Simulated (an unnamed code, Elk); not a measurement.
## What spin–orbit coupling does to the bands of TiSe

```
Ti Se
1.0
     3.55900    0.00000    0.00000
    -1.77950    3.08218    0.00000
     0.00000    0.00000    6.22000
Ti Se
2 2
Direct
  0.00000 0.00000 0.00000
  0.00000 0.00000 0.50000
  0.33333 0.66667 0.25000
  0.66667 0.33333 0.75000
```

Atom numbers follow the list: Ti1, Ti2, Se3, Se4.

The conventional cell has a = 3.559 Å, b = 3.559 Å, c = 6.220 Å, α = 90.00°, β = 90.00°, γ = 120.00°. Around Ti (atom 1) lie 6 Se at 2.58 Å. Se (atom 3) is surrounded by 6 Ti at 2.58 Å.

The geometry is COD entry 9008919, unchecked; take it as a test cell.

All numbers are computed: DFT, PBE, all-electron APW+lo, Dirac cores, scalar-relativistic bands (Elk 11.2.3 with local patches); DFT, PBE, all-electron APW+lo, Dirac cores, scalar-relativistic bands with second-variational spin-orbit coupling (Elk 11.2.3 with local patches).

The runs use a Γ-centred 11×11×6 k mesh, Fermi–Dirac smearing of 0.0816 eV, R·Kmax = 8 on the mean sphere radius, lmax = 10, no spin polarisation; the unnamed code's LAPW agrees with Elk's plain run of this crystal in finding no gap (where the two part, Elk's levels and gaps are left out).

Levels between -8 and 5 eV, each run counted from its own valence-band top where it has a gap, else its Fermi level. Scalar levels are listed once for both spins; with the coupling every spinor state is counted. Levels near the edges of the range can cross them.

At Γ (0.000, 0.000, 0.000) the scalar-relativistic levels are -7.65, -4.22 (×2), -2.35, -1.89, -1.69 (×2), -0.46 (×2), -0.42 (×2), 1.18 (×2), 2.34, 3.31, 3.40, 3.98 (×2). What are they with spin–orbit coupling?

-7.65 (×2), -4.31 (×2), -4.14 (×2), -2.43 (×2), -1.89 (×2), -1.77 (×2), -1.53 (×2), -0.46 (×2), -0.46 (×2), -0.43 (×2), -0.41 (×2), 1.17 (×2), 1.19 (×2), 2.34 (×2), 3.31 (×2), 3.40 (×2), 3.92 (×2), 4.04 (×2).

At H (0.333, 0.333, 0.500) the scalar-relativistic levels are -6.30 (×2), -5.68 (×2), -4.68 (×2), -0.29 (×2), 0.79 (×2), 1.47 (×2), 1.50 (×2), 3.87 (×2). What are they with spin–orbit coupling?

-6.36 (×2), -6.25 (×2), -5.77 (×2), -5.60 (×2), -4.69 (×2), -4.65 (×2), -0.29 (×4), 0.79 (×2), 0.80 (×2), 1.47 (×2), 1.47 (×2), 1.48 (×2), 1.52 (×2), 3.86 (×2), 3.87 (×2).

Wall times with 4 atoms in the input: unnamed code, 86 s on one thread of Arm Neoverse V2. Some hosts were shared, so the times are rough. The unnamed code was a development build.
